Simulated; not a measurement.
Crystal: WO3.

```
W O
1.0
     3.80620    0.00000    0.00000
     0.00000    3.80620    0.00000
     0.00000    0.00000    3.80620
W O
1 3
Direct
  0.00000 0.00000 0.00000
  0.50000 0.00000 0.00000
  0.00000 0.50000 0.00000
  0.00000 0.00000 0.50000
```

The cell comes from a database or a generator and needn't be the stable form of this composition.

Below is the output of the program for this cell. Logs are shortened: lines on timing, memory, paths and dates and some standing lists are left out, and cuts for length are marked.

```text
Warning: RAYON_NUM_THREADS=2 ignored (pool sized by the plan → 2); use --threads N
scf.n_extra_bands = 10 over 16 filled bands (N_el = 32.0): the run solves 26 bands
Engine: dft, x86_64-unknown-linux-gnu
Pseudopotentials: kind: paw
Pseudopotential: W, paw, valence charge 14, recommended cutoff 420 eV (normal), W.paw
Pseudopotential: O, paw, valence charge 6, recommended cutoff 420 eV (normal), O.paw
Functional definition: PBE
  parameter kappa = 0.804
  parameter beta = 0.06672455060314922
  exchange = pbe_x(kappa = kappa, mu = beta*pi^2/3)
  correlation = pbe_c(beta = beta)
Crystal: 4 atoms, lattice volume = 55.141 Å³
Basis set: ecut = 420 eV, 1045 PW (Γ), exchange–correlation on 54×54×54 points (8 copies of the dense FFT grid, shifted against one another)
Bands: 26, of which v1, the nominal top of the filled ones, is band 16 counted from 1 (15 counted from 0)
Symmetry: 48 space group operations
Space group: Pm-3m (ITA 221), of the structure as read, at distance tolerance 3.8e-5 Å
k-points: 20 of 343
Non-local potential: W, projectors of the file, l = 0: 3, l = 1: 2, l = 2: 2, l = 3: 1
Non-local potential: O, projectors of the file, l = 0: 2, l = 1: 2, l = 2: 1
PAW form: soft (Blöchl's): semilocal exchange-correlation on the pseudo side does not see the compensation charge
PAW one-centre angular grid: W, 590 points (default); XC on 64 Gauss nodes
PAW one-centre angular grid: O, 110 points (default); XC on 64 Gauss nodes
Initial density: superposition of atomic densities (neutral atoms: chi_scale 0, normalization atom), corrected by the library's trained network
Initial wavefunctions: pseudopotential atomic-orbital guess
Functional: x = pbe(κ = 0.804, μ = 0.2195149727645171), c = pbe(β = 0.06672455060314922)
SCF iter   1: F=—  HF=-12088.253808 eV  |F-HF|=—  |Δ(HF+E_count)|=         —  Δρ=3.33e-3  dr2=1.30e-3  ethr=1.77e-3  ⟨swp⟩=6.0  Hψ=2571  notcnv=0  defer=10
preconditioner: auto → Resta (q_TF=auto, 2.492 Å⁻¹)  ε∞=3.3  [insulator: Δε(μ)=0.726 eV  Ē_g=16.291 eV  σ=0.050 eV  W_gap=1.00  n_scr=18 (ndim 8)  ℏωp=24.5 eV  f_vac=0.201  D(μ)=0.00/eV (n_scr^D=0)  ε∞_Penn≈3.3]
SCF iter   2: F=—  HF=-12088.253921 eV  |F-HF|=—  |Δ(HF+E_count)|=   1.13e-4  Δρ=1.64e-3  dr2=3.04e-4  ethr=4.07e-6  ⟨swp⟩=2.0  Hψ=1071  notcnv=0  defer=39
SCF iter   3: F=—  HF=-12088.253887 eV  |F-HF|=—  |Δ(HF+E_count)|=   3.39e-5  Δρ=7.23e-4  dr2=2.28e-4  ethr=9.51e-7  ⟨swp⟩=2.0  Hψ=733  notcnv=0  defer=39
SCF iter   4: F=—  HF=-12088.253844 eV  |F-HF|=—  |Δ(HF+E_count)|=   4.31e-5  Δρ=6.05e-5  dr2=1.07e-6  ethr=7.13e-7  ⟨swp⟩=2.2  Hψ=660  notcnv=0  defer=39
SCF iter   5: F=—  HF=-12088.252801 eV  |F-HF|=—  |Δ(HF+E_count)|=   1.04e-3  Δρ=3.10e-5  dr2=2.01e-7  ethr=3.34e-9  ⟨swp⟩=2.3  Hψ=773  notcnv=0  defer=39
SCF iter   6: F=-12088.252801 eV  HF=-12088.252801 eV  |F-HF|=5.04e-9  |Δ(HF+E_count)|=   1.87e-7  Δρ=1.01e-5  dr2=2.17e-8  ethr=3.13e-10  ⟨swp⟩=9.2  Hψ=2269  notcnv=0
SCF 1 converged in 6 iterations: F = -12088.252801 eV  dr2 = 2.17e-8
  greatest PAW one-centre occupation: 1.000 electrons in one spin orbital (limit 2), on the W atom at site 0 (counted from 0), in its partial waves of l = 0
NSCF: frozen V_eff on 86 k-points
SCF converged after 6 iterations
Free energy (F): -12088.252801 eV
Harris-Foulkes:  -12088.252801 eV  (|F-HF|=5.04e-9)
Internal energy: -12088.252696 eV  (E = F + TS)
E sigma→0 (E₀):  -12088.252749 eV
Entropy (-TS):   -0.000105 eV (-0.026 meV/atom)
Fermi energy:    6.402956 eV
--- Per-component energies (eV) ---
  E_band       = -350.045789
  E_kinetic    = 970.617327
  E_local      = -2721.565905  (includes V_loc(G=0)·N_el)
  E_nonlocal   = 140.884561
  E_hartree    = 1003.773111
  E_xc         = -485.369660
  E_vxc        = -517.101125  (∫ρ·V_xc dr)
  E_paw        = -9035.551719  (= ΣΔE_a)
  E_vpaw       = -230.439980  (= ΣTr[D̂ρ^β])
  E_aug_tail   = 0.007425  (compensation charges beyond the density's cutoff)
  E_ewald      = -1961.047836
  E_smearing   = -0.000105  (= −TS)
  E_closure    = -0.000000  (closes the sum)
  Σ components = -12088.252801   (vs F -12088.252801, Δ=0.00e0)
--- Forces (eV/Å), atoms counted from 1 ---
  atom   1  W      0.00000000    -0.00000000    -0.00000000
  atom   2  O      0.00000000    -0.00000000     0.00000000
  atom   3  O      0.00000000     0.00000000     0.00000000
  atom   4  O      0.00000000    -0.00000000     0.00000000
  max |Σ_I F_I| component: 2.17e-29 eV/Å
--- Stress (GPa, compression-positive) ---
        3.783238       0.000000       0.000000
        0.000000       3.783238       0.000000
        0.000000       0.000000       3.783238
  P = ⅓ Tr σ = 3.7832 GPa (37.832 kbar)
--- Band table (eV; the first three rows and the last of 20) ---
  k-point 0: bands = ["-68.7009", "-32.9087", "-32.9087", "-32.9087", "-12.3551", "-11.5671", "-11.5671", "2.9972", "2.9972", "2.9972", "4.9110", "4.9110", "4.9110", "5.0445", "5.0445", "5.0445", "6.7246", "6.7246", "6.7246", "11.7076", "11.7076", "12.8968", "20.4696", "20.5064", "20.5064", "22.9257"]
  k-point 1: bands = ["-68.7009", "-32.9227", "-32.9080", "-32.9080", "-12.2617", "-11.5631", "-11.4178", "2.3248", "2.9618", "2.9618", "4.3189", "4.3189", "4.4669", "4.8532", "5.0043", "5.0043", "6.7348", "7.6374", "7.6374", "11.7100", "12.6516", "13.3128", "19.8059", "20.7768", "20.8207", "22.8697"]
  k-point 2: bands = ["-68.7008", "-32.9539", "-32.9065", "-32.9065", "-12.1314", "-11.5540", "-10.9406", "0.6247", "2.8052", "2.8052", "3.6595", "3.6595", "3.9164", "4.7291", "5.0103", "5.0103", "6.7577", "9.0527", "9.0527", "11.7154", "13.7115", "14.6800", "18.6074", "21.6072", "21.6662", "22.8021"]
  k-point 19: bands = ["-68.7003", "-32.9711", "-32.9710", "-32.9710", "-10.3965", "-10.3452", "-10.3452", "-0.8461", "-0.8461", "-0.2618", "0.8066", "0.8283", "0.8283", "5.9751", "5.9751", "6.0124", "11.3491", "11.4019", "11.4019", "15.4358", "18.2787", "18.2787", "19.3281", "19.9560", "19.9560", "21.5423"]
```

Question: Write the input and the command behind it.

Answer: Band structure with PBE, no spin polarisation. The files as run (others can give the same):

input.yaml
```yaml
crystal:
  lattice:
    - [3.80620475, 0.0, 0.0]
    - [0.0, 3.80620475, 0.0]
    - [0.0, 0.0, 3.80620475]
  atoms:
    - { symbol: W, position: [0.0, 0.0, 0.0] }
    - { symbol: O, position: [0.5, 0.0, 0.0] }
    - { symbol: O, position: [0.0, 0.5, 0.0] }
    - { symbol: O, position: [0.0, 0.0, 0.5] }
hamiltonian:
  xc: pbe
  pseudopotentials: { kind: paw }
kpoints:
  mp_grid: { grid: [7, 7, 7] }
  band_path:
    path:
      - [[0.0, 0.0, 0.0], [0.0, 0.5, 0.0], [0.5, 0.5, 0.0], [0.0, 0.0, 0.0], [0.5, 0.5, 0.5], [0.0, 0.5, 0.0]]
      - [[0.5, 0.5, 0.0], [0.5, 0.5, 0.5]]
    npoints: 14
scf:
  occupations: { method: fermi_dirac, width: 0.05 }
  n_extra_bands: 10
output:
  forces: true
  stress: true
  eigenvalues: true
  fatbands: false
```

Potentials or basis: built-in PAW.
Run with:
```sh
$ dft run input.yaml --threads 2 --pin off --max-ram 5632MiB --backend cpu --events-out ev --progress --plain --runs-dir out
```

Caveat: the k mesh misses the band edges, so the gap on the mesh is wider than the one along the path; the pressure holds a Pulay correction of +0.6 GPa for the finite cutoff; spin-orbit coupling is left out, which moves the levels of the heavy elements.

Timing: the PBE band structure behind this (4 atoms in its input) took 9.2 s of wall time on 2 threads of Intel Xeon at 2.5 GHz (Skylake/Cascade Lake), with a peak memory of 0.34 GiB. The host was shared, so the time is rough. The program was a development build.
